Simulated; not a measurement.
# GeSe2: a single-point run

The task is a single-point run on GeSe2. The structure is shown as the input types it.

Method: density functional or hybrid calculation with the settings of its input, plane waves (as first typed).

1 further run of the same task is left out (it didn't finish). Runs told in other sessions of the task aren't counted.

### Step 1. The starting structure

It takes space group I-42d (No. 122, tetragonal). The conventional cell has a = 5.958 Å, b = 5.958 Å, c = 9.540 Å, α = 90.00°, β = 90.00°, γ = 90.00°. Around Ge (site symmetry -4) lie 4 Se at 2.37 Å. Around Se (site symmetry 2) lie 2 Ge at 2.37 Å.

The input asks for a charge of +0.1 e on the cell.

Structure file:

```xyz
6
Lattice="-2.9790 2.9790 4.7701 2.9790 -2.9790 4.7701 2.9790 2.9790 -4.7701" Properties=species:S:1:pos:R:3 pbc="T T T"
Ge    0.0000    2.9790    2.3851
Ge    0.0000    0.0000    0.0000
Se    1.4895    1.5708    3.5776
Se    1.5708   -1.4895    5.9626
Se    1.4082    4.4686    1.1925
Se    1.4895    1.4082   -1.1925
```

### Step 2. The calculation

input.yaml

```yaml
crystal:
  lattice:
    - [-2.9790482689, 2.9790482689, 4.7701152514]
    - [2.9790482689, -2.9790482689, 4.7701152514]
    - [2.9790482689, 2.9790482689, -4.7701152514]
  atoms:
    - { symbol: Ge, position: [0.75, 0.25, 0.5] }
    - { symbol: Ge, position: [0.0, 0.0, 0.0] }
    - { symbol: Se, position: [0.638641003, 0.625, 0.513641003] }
    - { symbol: Se, position: [0.375, 0.888641003, 0.013641003] }
    - { symbol: Se, position: [0.875, 0.361358997, 0.986358997] }
    - { symbol: Se, position: [0.111358997, 0.125, 0.486358997] }
kpoints:
  mp_grid: { grid: [4, 4, 4] }
hamiltonian:
  xc: pbe
scf:
  occupations: { method: fixed }
  n_extra_bands: 5
  max_iter: 73
output:
  forces: true
  stress: true
  eigenvalues: true
total_charge: 0.1
```

On the command line:

```
> dft run input.yaml --threads 4 --pin off --max-ram 4608MiB --backend cpu --events-out ev --progress --plain --runs-dir out
```

Q: Will this input give a usable result? If not, why, and what should change?

The run ended at the input check. Its message: «inconsistent input (total_charge, scf.occupations.method): 0.1 gives a fractional electron count (91.900) which fixed/explicit occupations and the σ = 0 step fill (a smearing width below the step floor) cannot realise ...»

The typed charge leaves an electron count that fixed occupations can't fill in whole bands.

Remedy: remove the charge, or use smearing if the charged cell is meant.
